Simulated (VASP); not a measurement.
# ZrSe2 (P-3m1) in VASP: a series of runs, part 3 of 3

VASP 6.6.1. Earlier steps stand in the parts before.

### 4 Band structure, PBEsol

Contents of POSCAR:

```
ZrSe2
1.0
    3.7980000000      0.0000000000      0.0000000000
   -1.8990000000      3.2891644836      0.0000000000
    0.0000000000      0.0000000000      6.1920000000
Zr Se
1 2
Direct
    0.0000000000      0.0000000000      0.0000000000
    0.6666666667      0.3333333333      0.7500000000
    0.3333333333      0.6666666667      0.2500000000
```

Contents of INCAR.step1:

```
ALGO = Normal
EDIFF = 1E-6
ENCUT = 520
GGA = PS
ISIF = 2
ISMEAR = 0
LASPH = T
LCHARG = T
LMAXMIX = 4
LREAL = F
LWAVE = F
NBANDS = 19
NELM = 100
PREC = Accurate
SIGMA = 0.02
```

Contents of KPOINTS.step1:

```
k-points
0
Gamma
  8 8 6
```

Contents of INCAR.step2:

```
ALGO = Normal
EDIFF = 1E-6
ENCUT = 520
GGA = PS
ICHARG = 11
ISIF = 2
ISMEAR = 0
LASPH = T
LCHARG = F
LMAXMIX = 4
LREAL = F
LWAVE = F
NBANDS = 19
NELM = 100
PREC = Accurate
SIGMA = 0.05
```

Contents of KPOINTS.step2:

```
path GMKGALHA,LM,KH
20
line-mode
reciprocal
 0.0000000000  0.0000000000  0.0000000000  G
 0.5000000000  0.0000000000  0.0000000000  M

 0.5000000000  0.0000000000  0.0000000000  M
 0.3333333333  0.3333333333  0.0000000000  K

 0.3333333333  0.3333333333  0.0000000000  K
 0.0000000000  0.0000000000  0.0000000000  G

 0.0000000000  0.0000000000  0.0000000000  G
 0.0000000000  0.0000000000  0.5000000000  A

 0.0000000000  0.0000000000  0.5000000000  A
 0.5000000000  0.0000000000  0.5000000000  L

 0.5000000000  0.0000000000  0.5000000000  L
 0.3333333333  0.3333333333  0.5000000000  H

 0.3333333333  0.3333333333  0.5000000000  H
 0.0000000000  0.0000000000  0.5000000000  A

 0.5000000000  0.0000000000  0.5000000000  L
 0.5000000000  0.0000000000  0.0000000000  M

 0.3333333333  0.3333333333  0.0000000000  K
 0.3333333333  0.3333333333  0.5000000000  H
```

Potentials or basis: VASP PAW PBE potentials, release 64 (Zr_sv, Se).

Run with:

```sh
cat potpaw_PBE.64/Zr_sv/POTCAR potpaw_PBE.64/Se/POTCAR > POTCAR
cp INCAR.step1 INCAR
cp KPOINTS.step1 KPOINTS
mpirun -np 1 vasp_std > vasp.out
cp INCAR.step2 INCAR
cp KPOINTS.step2 KPOINTS
mpirun -np 1 vasp_std > vasp.out
```

OUTCAR:

```text
EDIFF = 1E-6
   ENCUT = 520
   GGA = PS
   ICHARG = 11
   ISIF = 2
   ISMEAR = 0
   LASPH = T
   LREAL = F
   NELM = 100
   PREC = Accurate

 ion  position               nearest neighbor table
   1  0.000  0.000  0.000-   2 2.68   3 2.68   2 2.68   3 2.68   2 2.68   3 2.68
   2  0.667  0.333  0.750-   1 2.68   1 2.68   1 2.68
   3  0.333  0.667  0.250-   1 2.68   1 2.68   1 2.68

  LATTYP: Found a hexagonal cell.
 ALAT       =     3.7980000000
 C/A-ratio  =     1.6303317536

  Lattice vectors:

 A1 = (   3.7980000000,   0.0000000000,   0.0000000000)
 A2 = (  -1.8990000000,   3.2891644836,   0.0000000000)
 A3 = (   0.0000000000,   0.0000000000,   6.1920000000)

Analysis of symmetry for initial positions (statically):
=====================================================================
 Subroutine PRICEL returns:
 Original cell was already a primitive cell.

 Routine SETGRP: Setting up the symmetry group for a
 hexagonal supercell.

 Subroutine GETGRP returns: Found 12 space group operations
 (whereof 12 operations were pure point group operations)
 out of a pool of 24 trial point group operations.

The static configuration has the point symmetry D_3d.

Analysis of symmetry for dynamics (positions and initial velocities):
=====================================================================
 Subroutine PRICEL returns:
 Original cell was already a primitive cell.

 Routine SETGRP: Setting up the symmetry group for a
 hexagonal supercell.

 Subroutine GETGRP returns: Found 12 space group operations
 (whereof 12 operations were pure point group operations)
 out of a pool of 24 trial point group operations.

The dynamic configuration has the point symmetry D_3d.

 Subroutine INISYM returns: Found 12 space group operations
 (whereof 12 operations are pure point group operations),
 and found     1 'primitive' translations

----------------------------------------------------------------------------------------

                                     Primitive cell

  volume of cell :      77.3520

  direct lattice vectors                    reciprocal lattice vectors
     3.798000000  0.000000000  0.000000000     0.263296472  0.152014289  0.000000000
    -1.899000000  3.289164484  0.000000000     0.000000000  0.304028578  0.000000000
     0.000000000  0.000000000  6.192000000     0.000000000  0.000000000  0.161498708

  length of vectors
     3.798000000  3.798000000  6.192000000     0.304028578  0.304028578  0.161498708

  position of ions in fractional coordinates (direct lattice)
     0.000000000  0.000000000  0.000000000
     0.666666667  0.333333333  0.750000000
     0.333333333  0.666666667  0.250000000

  ion indices of the primitive-cell ions
   primitive index   ion index
                 1           1
                 2           2
                 3           3

----------------------------------------------------------------------------------------

 KPOINTS: path GMKGALHA,LM,KH

Interpolating k-points between supplied coordinates.

 Line segments in fractional coordinates (reciprocal lattice):
    0.000000  0.000000  0.000000  ...  0.500000  0.000000  0.000000
    0.500000  0.000000  0.000000  ...  0.333333  0.333333  0.000000
    0.333333  0.333333  0.000000  ...  0.000000  0.000000  0.000000
    0.000000  0.000000  0.000000  ...  0.000000  0.000000  0.500000
    0.000000  0.000000  0.500000  ...  0.500000  0.000000  0.500000
    0.500000  0.000000  0.500000  ...  0.333333  0.333333  0.500000
    0.333333  0.333333  0.500000  ...  0.000000  0.000000  0.500000
    0.500000  0.000000  0.500000  ...  0.500000  0.000000  0.000000
    0.333333  0.333333  0.000000  ...  0.333333  0.333333  0.500000

 Generated    20 points on each line segment, for a total of    180 k-points:

 Following reciprocal coordinates:
            Coordinates               Weight
  0.000000  0.000000  0.000000      0.005556
  0.026316  0.000000  0.000000      0.005556
  0.052632  0.000000  0.000000      0.005556
  0.078947  0.000000  0.000000      0.005556
  0.105263  0.000000  0.000000      0.005556
  0.131579  0.000000  0.000000      0.005556
[... 16 lines left out ...]
  0.482456  0.035088  0.000000      0.005556
  0.473684  0.052632  0.000000      0.005556
 [... further k-points ...]
   k-points           NKPTS =    180   k-points in BZ     NKDIM =    180   number of bands    NBANDS=     19
   number of dos      NEDOS =    301   number of ions     NIONS =      3
   total plane-waves  NPLWV =  37632
   dimension x,y,z NGX =    28 NGY =   28 NGZ =   48
   dimension x,y,z NGXF=    56 NGYF=   56 NGZF=   96
   ions per type =               1   2
   NGX,Y,Z   is equivalent  to a cutoff of  12.26, 12.26, 12.89 a.u.
   NGXF,Y,Z  is equivalent  to a cutoff of  24.51, 24.51, 25.77 a.u.
 SYSTEM =  unknown system
   PREC   = accura    normal or accurate (medium, high low for compatibility)
   ISTART =      0    job   : 0-new  1-cont  2-samecut
   ICHARG =     11    charge: 1-file 2-atom 10-const
   ISPIN  =      1    spin polarized calculation?
   LNONCOLLINEAR =      F non collinear calculations
   LSORBIT =      F    spin-orbit coupling
   LASPH  =      T    aspherical Exc in radial PAW
   ENCUT  =  520.0 eV  38.22 Ry    6.18 a.u.   7.06  7.06 11.51*2*pi/ulx,y,z
   NELM   =    100;   NELMIN=  2; NELMDL=  0     # of ELM steps
   EDIFF  = 0.1E-05   stopping-criterion for ELM
   LREAL  =      F    real-space projection
[... 7 lines left out ...]
   TEBEG  =    0.0;   TEEND  =   0.0 temperature during run
   PSTRESS=    0.0 pullay stress
   NELECT =      24.0000    total number of electrons
   NUPDOWN=      -1.0000    fix difference up-down
   EMIN   =  10.00;   EMAX   =-10.00  energy-range for DOS
[... 5 lines left out ...]
     AMIX     =   0.40;   BMIX     =  1.00
     AMIX_MAG =   1.60;   BMIX_MAG =  1.00
  volume/ion in A,a.u.               =      25.78       174.00
  Fermi-wavevector in a.u.,A,eV,Ry     =   1.108293  2.094371 16.712230  1.228314
  Thomas-Fermi vector in A             =   2.244819
   LORBIT       =      0    0 simple, 1 ext, 2 COOP (PROOUT), +10 PAW based schemes
   GGA     = PS    functional components
   LHFCALC =     F    Hartree Fock is set to
   AEXX    =    0.0000 exact exchange contribution
   IVDW    =     0    specifies the selected vdW correction
   LEPSILON=     F    determine dielectric tensor
   LRPA    =     F    only Hartree local field effects (RPA)
 non-spin polarized calculation
 Gauss-broadening in eV      SIGMA  =   0.05
  energy-cutoff  :      520.00
  volume of cell :       77.35
 maximum number of plane-waves:      2109

 number of electron      24.0000002 magnetization

 Free energy of the ion-electron system (eV)
  ---------------------------------------------------
  ext. energy  EPLUGINS =         0.00000000
  ---------------------------------------------------
  free energy    TOTEN  =       -20.09761782 eV

  energy without entropy =      -20.09761772  energy(sigma->0) =      -20.09761777

 E-fermi :   4.2992     XC(G=0):  -9.6234

 val. band max:        4.1424077645   @ k =   0.0351   0.0351   0.0000
 cond. band min:       4.4543654629   @ k =   0.5000   0.0000   0.5000
 fundamental gap:      0.3119576984
 Fermi energy:         4.2992058637

 k-point     1 :       0.0000    0.0000    0.0000
  band No.  band energies     occupation
      1     -45.2266      2.00000
      2     -23.3115      2.00000
      3     -23.1983      2.00000
      4     -23.1983      2.00000
      5      -9.0969      2.00000
      6      -7.8285      2.00000
[... 11 lines left out ...]
     18       8.7156      0.00000
     19       9.0650      0.00000

 k-point     2 :       0.0263    0.0000    0.0000
  band No.  band energies     occupation
      1     -45.2265      2.00000
      2     -23.3112      2.00000
      3     -23.1996      2.00000
      4     -23.1986      2.00000
      5      -9.0905      2.00000
      6      -7.8292      2.00000
[... 476 lines left out ...]
 k-point    24 :       0.4737    0.0526    0.0000
  band No.  band energies     occupation
      1     -45.2142      2.00000
      2     -23.3841      2.00000
      3     -23.2659      2.00000
      4     -23.2421      2.00000
      5      -8.0892      2.00000
      6      -7.8348      2.00000
[... 11 lines left out ...]
     18      10.2078      0.00000
     19      11.2582      0.00000

 [... further k-points ...]

------------------------ aborting loop because EDIFF is reached ----------------------------------------

  FORCE on cell =-STRESS in cart. coord.  units (eV):
  Direction    XX          YY          ZZ          XY          YZ          ZX
  --------------------------------------------------------------------------------------
  -------------------------------------------------------------------------------------
  Total        1.1303095      1.1303095      0.5083795      0.0000000      0.0000000      0.0000000
  in kB       23.4118896     23.4118896     10.5299701      0.0000000      0.0000000      0.0000000
  external PRESSURE =      19.1179164 kB  Pullay stress =       0.0000000 kB

 VOLUME and BASIS-vectors are now :
 -----------------------------------------------------------------------------
  energy-cutoff  :      520.00
  volume of cell :       77.35
      direct lattice vectors                 reciprocal lattice vectors
     3.798000000  0.000000000  0.000000000     0.263296472  0.152014289  0.000000000
    -1.899000000  3.289164484  0.000000000     0.000000000  0.304028578  0.000000000
     0.000000000  0.000000000  6.192000000     0.000000000  0.000000000  0.161498708

 POSITION                                       TOTAL-FORCE (eV/Angst)
 -----------------------------------------------------------------------------------
      0.00000      0.00000      0.00000         0.000000      0.000000      0.000000
      1.89900      1.09639      4.64400         0.000000      0.000000      0.069048
     -0.00000      2.19278      1.54800        -0.000000     -0.000000     -0.069048
 -----------------------------------------------------------------------------------
    total drift:                               -0.000000     -0.000000     -0.000000

  FREE ENERGIE OF THE ION-ELECTRON SYSTEM (eV)
  ---------------------------------------------------
  free  energy   TOTEN  =       -20.0976178179 eV

  energy  without entropy=      -20.0976177245  energy(sigma->0) =      -20.09761777
```

It took 3.2 min on 1 thread of Intel Xeon Platinum 8259CL at 2.50GHz (Skylake/Cascade Lake), shared host; peak memory 0.37 GiB.

Results:

* Band gap on the k mesh: 0.32 eV, indirect (least direct gap 1.01 eV)
* Band gap along the path: 0.31 eV, indirect (least direct gap 1.01 eV)

Levels at the corners of the path, in eV from the valence-band top:
```csv
point,band 9,band 10,band 11,band 12,band 13,band 14,band 15,band 16
Γ,-2.75,-0.06,-0.06,-0.01,1.00,1.00,1.53,4.33
M,-2.70,-2.52,-2.16,-1.38,0.52,2.48,2.82,4.81
M,-2.70,-2.52,-2.16,-1.38,0.52,2.48,2.82,4.81
K,-3.59,-2.34,-2.34,-1.77,1.64,2.57,2.57,4.05
K,-3.59,-2.34,-2.34,-1.77,1.64,2.57,2.57,4.05
Γ,-2.75,-0.06,-0.06,-0.01,1.00,1.00,1.53,4.33
Γ,-2.75,-0.06,-0.06,-0.01,1.00,1.00,1.53,4.33
A,-2.70,-2.11,-0.22,-0.22,0.98,0.98,1.91,4.73
A,-2.70,-2.11,-0.22,-0.22,0.98,0.98,1.91,4.73
L,-2.69,-2.55,-1.07,-0.99,0.31,2.48,2.80,4.49
L,-2.69,-2.55,-1.07,-0.99,0.31,2.48,2.80,4.49
H,-3.40,-2.40,-2.01,-2.01,1.71,2.16,2.16,4.86
H,-3.40,-2.40,-2.01,-2.01,1.71,2.16,2.16,4.86
A,-2.70,-2.11,-0.22,-0.22,0.98,0.98,1.91,4.73
L,-2.69,-2.55,-1.07,-0.99,0.31,2.48,2.80,4.49
M,-2.70,-2.52,-2.16,-1.38,0.52,2.48,2.82,4.81
K,-3.59,-2.34,-2.34,-1.77,1.64,2.57,2.57,4.05
H,-3.40,-2.40,-2.01,-2.01,1.71,2.16,2.16,4.86
```

Caveat: the log is that of the step along the path at fixed density, whose energy, stress, charges and moments have no meaning; the PAW data sets were made with another functional, which shifts forces and pressure a little; this functional lacks dispersion, which binds the layers, so the pressure and a relaxed spacing across them are unreliable.

### 5 For comparison

An earlier run on the cell as given: functional PBE; potentials or basis VASP PAW PBE potentials, release 64 (Zr_sv, Se); cutoff 520 eV; k mesh 8 × 8 × 5; occupations fermi-dirac, width 0.05 eV; no spin polarisation.

- Pressure: 2.0 GPa
- Largest force: 0.301 eV/Å
- Band gap on the k mesh: 0.41 eV, indirect (least direct gap 1.05 eV)

### 6 The runs side by side

```tsv
task	level	potentials or basis	k mesh	smearing	ladder	gap on the mesh (eV)
band structure	LDA	VASP PAW LDA potentials, release 64 (Zr_sv, Se)	8 × 8 × 6	gaussian 0.02 eV	gaps	0.29
band structure	PBE	VASP PAW PBE potentials, release 64 (Zr_sv, Se)	8 × 8 × 6	gaussian 0.02 eV	gaps	0.37
band structure	PBEsol	VASP PAW PBE potentials, release 64 (Zr_sv, Se)	8 × 8 × 6	gaussian 0.02 eV	gaps	0.32
single point	PBE	VASP PAW PBE potentials, release 64 (Zr_sv, Se)	8 × 8 × 5	fermi-dirac 0.05 eV	-	0.41
```

Alike in all rows: no spin polarisation; cell as given; cutoff (eV) 520.

Caveats: this functional lacks dispersion, which binds the layers, so the pressure and a relaxed spacing across them are unreliable (some runs); the PAW data sets were made with another functional, which shifts forces and pressure a little (some runs); an odd mesh through Γ misses points on the zone boundary, where band edges often lie (some runs).

Absolute energies hang on the potentials; compare differences alone.

### 7 Comparison with measurements

Step 2. Measured gap of ZrSe2: 1.2 eV (indirect; quoted in “Stress-Tuned Optical Transitions in Layered 1T-MX2 (M= Hf, Zr, Sn; X= S, Se) Crystals”, 2022, arxiv:2210.12074). This calculation gives 0.28 eV (-0.92 eV). Spin-orbit coupling on Se, Zr is left out. The value is that of LDA, without temperature or zero-point motion. Semilocal functionals fall short of measured gaps as a rule.

Step 3. Against the measured gap of ZrSe2, 1.2 eV (indirect; quoted in “Stress-Tuned Optical Transitions in Layered 1T-MX2 (M= Hf, Zr, Sn; X= S, Se) Crystals”, 2022, arxiv:2210.12074), the calculated 0.37 eV is off by -0.83 eV. Spin-orbit coupling on Se, Zr is left out. The value is that of PBE, without temperature or zero-point motion. Semilocal functionals fall short of measured gaps as a rule.

Step 4. Against the measured gap of ZrSe2, 1.2 eV (indirect; quoted in “Stress-Tuned Optical Transitions in Layered 1T-MX2 (M= Hf, Zr, Sn; X= S, Se) Crystals”, 2022, arxiv:2210.12074), the calculated 0.31 eV is off by -0.89 eV. Spin-orbit coupling on Se, Zr is left out. The value is that of PBEsol, without temperature or zero-point motion. Semilocal functionals fall short of measured gaps as a rule.
